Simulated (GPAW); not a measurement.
# NbC (Niobocarbide) (Fm-3m) in GPAW: equation of state

How stiff is NbC (Niobocarbide) in PBEsol, and what volume does it want? The cell is scaled to several volumes.

All numbers are computed with GPAW 26.7.0; they aren't measurements. Logs are shortened: lines on timing, memory, paths and dates and some standing lists are left out, and cuts for length are marked. The log counts tension as positive stress, the text compression.

## (1) The structure

It takes space group Fm-3m (No. 225, cubic). Conventional cell: a = 4.469 Å, b = 4.469 Å, c = 4.469 Å, α = 90.00°, β = 90.00°, γ = 90.00°. Nb (site symmetry m-3m) is surrounded by 6 C at 2.23 Å. C (site symmetry m-3m) has 6 Nb at 2.23 Å as nearest neighbours.

## (2) Equation of state, PBEsol

run.py reads:

```python
from ase import Atoms
from ase.eos import EquationOfState
from ase.io import Trajectory
from ase.units import GPa
from gpaw import GPAW, PW, setup_paths

setup_paths.insert(0, '.')

atoms = Atoms(['Nb', 'C'],
              cell=[[0.0, 2.23455, 2.23455],
                    [2.23455, 0.0, 2.23455],
                    [2.23455, 2.23455, 0.0]],
              scaled_positions=[[0.0, 0.0, 0.0],
                                [0.5, 0.5, 0.5]],
              pbc=True)

traj = Trajectory('eos.traj', 'w')
volumes, energies = [], []
for x in [0.94, 0.96, 0.98, 1.0, 1.02, 1.04, 1.06]:
    a = atoms.copy()
    a.set_cell(atoms.cell * x**(1 / 3), scale_atoms=True)
    calc = GPAW(mode=PW(800),
                xc='PBEsol',
                kpts={'size': (10, 10, 10), 'gamma': True},
                occupations={'name': 'fermi-dirac', 'width': 0.05},
                nbands=19,
                convergence={'density': 1e-05, 'energy': 1e-05},
                maxiter=150,
                txt=f'eos-{x:.2f}.txt')
    a.calc = calc
    energies.append(a.get_potential_energy(force_consistent=True))
    volumes.append(a.get_volume())
    p = -a.get_stress()[:3].mean() / GPa
    calc.write(f'eos-{x:.2f}.gpw')
    traj.write(a)
    print(f'{x:.2f} {volumes[-1]:10.4f} A^3 {energies[-1]:14.6f} eV {p:9.3f} GPa', flush=True)

v0, e0, B = EquationOfState(volumes, energies, eos='birchmurnaghan').fit()
print(f'V0 = {v0:.4f} A^3, E0 = {e0:.6f} eV, B0 = {B / GPa:.2f} GPa')
```

Potentials or basis: PAW data sets generated in the run's folder for this functional, pw.

Command:

```bash
$ gpaw-setup -f PBEsol C Nb
$ OMP_NUM_THREADS=1 python run.py
```

What it wrote:

```text
__  _  _
 | _ |_)|_||  |
 |__||  | ||/\| - 26.7.0

Input parameters:
  mode=PW(ecut=800.0),
  convergence={'density': 1e-05, 'energy': 1e-05},
  kpts=MonkhorstPack(size=(10, 10, 10), gamma=True),
  maxiter=150,
  nbands=19,
  occupations=Occupations(name='fermi-dirac', width=0.05),
  xc=XC(name='PBEsol')

Diagonalizing LCAO Hamiltonian
Converting LCAO to pw mode

              C

       Nb

Atoms  # Å, Bohr magnetons
|   | symbol |        x |        y |        z |    initial magnetic moments |
|---|--------|----------|----------|----------|-----------------------------|
| 0 |     Nb | 0.000000 | 0.000000 | 0.000000 | ( 0.0000,  0.0000,  0.0000) |
| 1 |      C | 2.188934 | 2.188934 | 2.188934 | ( 0.0000,  0.0000,  0.0000) |

Unit cell  # Å
| periodic |        x |        y |        z |  lengths |    angles |
|----------|----------|----------|----------|----------|-----------|
|      yes | 0.000000 | 2.188934 | 2.188934 | 3.095620 | 60.000000 |
|      yes | 2.188934 | 0.000000 | 2.188934 | 3.095620 | 60.000000 |
|      yes | 2.188934 | 2.188934 | 0.000000 | 3.095620 | 60.000000 |

Number of symmetries: 48
Symmetry operations  # r_c * U_cc + t_c -> r_c
|    | kind |            matrix            |
|----|------|------------------------------|
|  0 |  σ   |  1, 0, 0,  1, 0,-1,  1,-1, 0 |
|  1 |  C2  |  1, 0, 0,  1,-1, 0,  1, 0,-1 |
|  2 |  E   |  1, 0, 0,  0, 1, 0,  0, 0, 1 |
|  3 |  σ   |  1, 0, 0,  0, 0, 1,  0, 1, 0 |
|  4 |  C4  |  1, 0,-1,  1, 0, 0,  1,-1, 0 |
|  5 |  S6  |  1, 0,-1,  1,-1, 0,  1, 0, 0 |
|  6 |  σ   |  1, 0,-1,  0, 1,-1,  0, 0,-1 |
|  7 |  C3  |  1, 0,-1,  0, 0,-1,  0, 1,-1 |
|  8 |  S6  |  1,-1, 0,  1, 0, 0,  1, 0,-1 |
|  9 |  C4  |  1,-1, 0,  1, 0,-1,  1, 0, 0 |
| 10 |  C3  |  1,-1, 0,  0,-1, 1,  0,-1, 0 |
| 11 |  σ   |  1,-1, 0,  0,-1, 0,  0,-1, 1 |
| 12 |  σ   |  0, 1, 0,  1, 0, 0,  0, 0, 1 |
| 13 |  C4  |  0, 1, 0,  0, 1,-1, -1, 1, 0 |
| 14 |  C3  |  0, 1, 0,  0, 0, 1,  1, 0, 0 |
| 15 |  S6  |  0, 1, 0, -1, 1, 0,  0, 1,-1 |
| 16 |  C2  |  0, 1,-1,  1, 0,-1,  0, 0,-1 |
| 17 |  σ   |  0, 1,-1,  0, 1, 0, -1, 1, 0 |
| 18 |  S4  |  0, 1,-1,  0, 0,-1,  1, 0,-1 |
| 19 |  C4  |  0, 1,-1, -1, 1, 0,  0, 1, 0 |
| 20 |  C3  |  0, 0, 1,  1, 0, 0,  0, 1, 0 |
| 21 |  σ   |  0, 0, 1,  0, 1, 0,  1, 0, 0 |
| 22 |  S6  |  0, 0, 1,  0,-1, 1, -1, 0, 1 |
| 23 |  C4  |  0, 0, 1, -1, 0, 1,  0,-1, 1 |
| 24 |  S4  |  0, 0,-1,  1, 0,-1,  0, 1,-1 |
| 25 |  C3  |  0, 0,-1,  0, 1,-1,  1, 0,-1 |
| 26 |  C2  |  0, 0,-1,  0,-1, 0, -1, 0, 0 |
| 27 |  S6  |  0, 0,-1, -1, 0, 0,  0,-1, 0 |
| 28 |  S4  |  0,-1, 1,  1,-1, 0,  0,-1, 0 |
| 29 |  C4  |  0,-1, 1,  0, 0, 1, -1, 0, 1 |
| 30 |  C2  |  0,-1, 1,  0,-1, 0,  1,-1, 0 |
| 31 |  σ   |  0,-1, 1, -1, 0, 1,  0, 0, 1 |
| 32 |  C3  |  0,-1, 0,  1,-1, 0,  0,-1, 1 |
| 33 |  S6  |  0,-1, 0,  0, 0,-1, -1, 0, 0 |
| 34 |  S4  |  0,-1, 0,  0,-1, 1,  1,-1, 0 |
| 35 |  C2  |  0,-1, 0, -1, 0, 0,  0, 0,-1 |
| 36 |  C2  | -1, 1, 0,  0, 1, 0,  0, 1,-1 |
| 37 |  S6  | -1, 1, 0,  0, 1,-1,  0, 1, 0 |
| 38 |  S4  | -1, 1, 0, -1, 0, 1, -1, 0, 0 |
| 39 |  C3  | -1, 1, 0, -1, 0, 0, -1, 0, 1 |
| 40 |  S6  | -1, 0, 1,  0, 0, 1,  0,-1, 1 |
| 41 |  C2  | -1, 0, 1,  0,-1, 1,  0, 0, 1 |
| 42 |  C3  | -1, 0, 1, -1, 1, 0, -1, 0, 0 |
| 43 |  S4  | -1, 0, 1, -1, 0, 0, -1, 1, 0 |
| 44 |  C2  | -1, 0, 0,  0, 0,-1,  0,-1, 0 |
| 45 |  i   | -1, 0, 0,  0,-1, 0,  0, 0,-1 |
| 46 |  σ   | -1, 0, 0, -1, 1, 0, -1, 0, 1 |
| 47 |  C2  | -1, 0, 0, -1, 0, 1, -1, 1, 0 |

BZ-sampling:
  Number of BZ points: 1000
  Number of IBZ points: 47

  Monkhorst-Pack size: [10, 10, 10]
  Monkhorst-Pack shift: [0.05, 0.05, 0.05]

K-points  # in reciprocal-cell coordinates
|     |                                coordinates |     weight |
|-----|--------------------------------------------|------------|
|   0 | (  0.00000000,   0.00000000,   0.00000000) | 0.00100000 |
|   1 | (  0.10000000,   0.10000000,   0.00000000) | 0.00600000 |
|   2 | (  0.10000000,   0.10000000,   0.10000000) | 0.00800000 |
|   3 | (  0.20000000,   0.10000000,   0.10000000) | 0.01200000 |
|   4 | (  0.20000000,   0.20000000,   0.00000000) | 0.00600000 |
|   5 | (  0.20000000,   0.20000000,   0.10000000) | 0.02400000 |
|   6 | (  0.20000000,   0.20000000,   0.20000000) | 0.00800000 |
|   7 | (  0.30000000,   0.20000000,   0.10000000) | 0.02400000 |
|   8 | (  0.30000000,   0.20000000,   0.20000000) | 0.02400000 |
|   9 | (  0.30000000,   0.30000000,   0.00000000) | 0.00600000 |
| ... |                                            |            |
|  46 | (  0.50000000,   0.50000000,   0.50000000) | 0.00400000 |

Plane wave coefficients: 1091
Cutoff: 800.0 eV

Spin-components: 1 (collinear spins)
Bands:           19
Projectors:      11
Spin-degeneracy: 2
Datatype:        complex128

Parallelization:
  kpt:    1
  domain: 1
  band:   1

Density:
  Valence electrons: 17.0
  Components: 1
  Grid points: [21 21 21]
  Charge: 0.0  # |e|

Potential:
  Grid points: [21 21 21]

species:
  Nb:
    name:    Niobium
    Z:       41.0
    valence: 13
    core:    28
    charge:  0.0  # [|e|]
    compensation charges:
      type: gauss
      rc: 0.40  # [Å]
      lmax: 2
    cutoffs:
      filter: 2.35  # [Å]
      core: 1.51  # [Å]
    projectors
    | kind |    occ | energy [eV] | rcut [Å] |
    |------|--------|-------------|----------|
    |   4s |  2.000 |     -58.318 |    1.323 |
    |   5s |  1.000 |      -4.011 |    1.323 |
    |   4p |  6.000 |     -34.497 |    1.323 |
    |   5p |  0.000 |      -1.086 |    1.323 |
    |   4d |  4.000 |      -3.056 |    1.244 |
    |    d |        |      24.155 |    1.244 |

    Using partial waves for Nb as LCAO basis

  C:
    name:    Carbon
    Z:       6.0
    valence: 4
    core:    2
    charge:  0.0  # [|e|]
    compensation charges:
      type: gauss
      rc: 0.20  # [Å]
      lmax: 2
    cutoffs:
      filter: 1.14  # [Å]
      core: 1.14  # [Å]
    projectors
    | kind |    occ | energy [eV] | rcut [Å] |
    |------|--------|-------------|----------|
    |   2s |  2.000 |     -13.648 |    0.635 |
    |   2p |  2.000 |      -5.232 |    0.635 |
    |    s |        |      13.563 |    0.635 |
    |    p |        |      21.979 |    0.635 |
    |    d |        |       0.000 |    0.635 |

    Using partial waves for C as LCAO basis

Reference energy: -104871.573963  # eV

eigensolver:
  PPCG
  Converge bands: occupied
  niter=2

density mixing:
  MSR1-Mixer
  Pratt-step length: 0.05
  Maximum mixing coefficient: 0.75
  Old densities: 10
  SVD Regularization: 0.005
  Good broyden scale: 1.0
  Trust region scale: 1.0
  Backstep threshold: 4.0
  History deletion threshold: 6.0
  Fourier metric: weight=20.0, sigma=0.015

occupation numbers:
  Fermi-Dirac:
    width: 0.0500  # eV

poisson solver:
  ecut: 6400.0  # eV

xc functional:
  name: PBEsol with 2 nearest neighbor stencil

convergence criteria:
- Maximum integral of absolute [dens]ity change: 1e-05 electrons / valence electron
- Maximum [total energy] change in last 3 cyles: 1e-05 eV / valence electron
- Maximum integral of absolute [eigenst]ate change: 4e-08 eV^2 / valence electron
maximum number of iterations: 150

SCF iterations
|iter     | |      energy | eigst |  dens |
|---------|-|-------------|-------|-------|
|iter:   1| |  -25.706085 | +0.14 |       |
|iter:   2| |  -24.620681 | -2.18 | -0.75 |
|iter:   3| |  -22.016591 | -1.10 | -0.81 |
|iter:   4| |  -21.991811 | -2.85 | -1.61 |
|iter:   5| |  -21.991364 | -3.17 | -1.88 |
|iter:   6| |  -21.990800 | -4.68 | -2.65 |
|iter:   7| |  -21.990814 | -6.65 | -3.33 |
|iter:   8| |  -21.990816c| -7.91c| -4.06 |
|iter:   9| |  -21.990815c| -7.94c| -5.03c|

Converged in 9 steps
Energy contributions relative to reference atoms: (reference = -104871.573963)

Energy contributions:
  Kinetic:          16.672636
  Coulomb:         -20.430172
  Zero:             -0.166029
  External:          0.000000
  Xc:              -18.065921
  Entropy:          -0.002660
  Spinorbit:         0.000000
  ----------------------------
  Free energy:     -21.992145
  Extrapolated:    -21.990815

dipole moment: (-16.054760, -16.054760, -16.054760)  # |e|*Ang

Fermi level: 14.086
Eigenvalues  # (at kpt = [0.000, 0.000, 0.000])
| band index |      eig [eV] | occ [0-2] |
|------------|---------------|-----------|
|          0 |       -41.399 |     2.000 |
|        ... |               |           |
|          3 |       -17.122 |     2.000 |
|          4 |         0.436 |     2.000 |
|          5 |        12.705 |     2.000 |
|          6 |        12.705 |     2.000 |
|          7 |        12.705 |     2.000 |
|          8 |        13.915 |     1.937 |
[... 8 lines left out ...]
|         17 |        37.443 |     0.000 |
|         18 |        41.803 |     0.000 |

No gap
No difference between direct/indirect transitions

Stress tensor  # eV/Ang^3
|         x |         y |         z |
|-----------|-----------|-----------|
| -0.095708 |  0.000000 |  0.000000 |
|  0.000000 | -0.095708 | -0.000000 |
|  0.000000 | -0.000000 | -0.095708 |

# Writing to eos-0.94.gpw (mode='')
```

Wall time 2.6 min (1 thread of Arm Neoverse V2, shared host); peak memory 0.25 GiB.

What came out:

| Item | Value |
| --- | --- |
| Equilibrium volume | 10.96 Å³/atom |
| Bulk modulus | 321 GPa |
| Pressure derivative of the bulk modulus | 4.2 |

Energy against volume, from the lowest point:
```csv
volume (Å³/atom),energy (meV/atom)
10.488,22.12
10.711,5.93
10.934,0.00
11.158,3.31
11.381,14.92
11.604,34.01
11.827,59.84
```
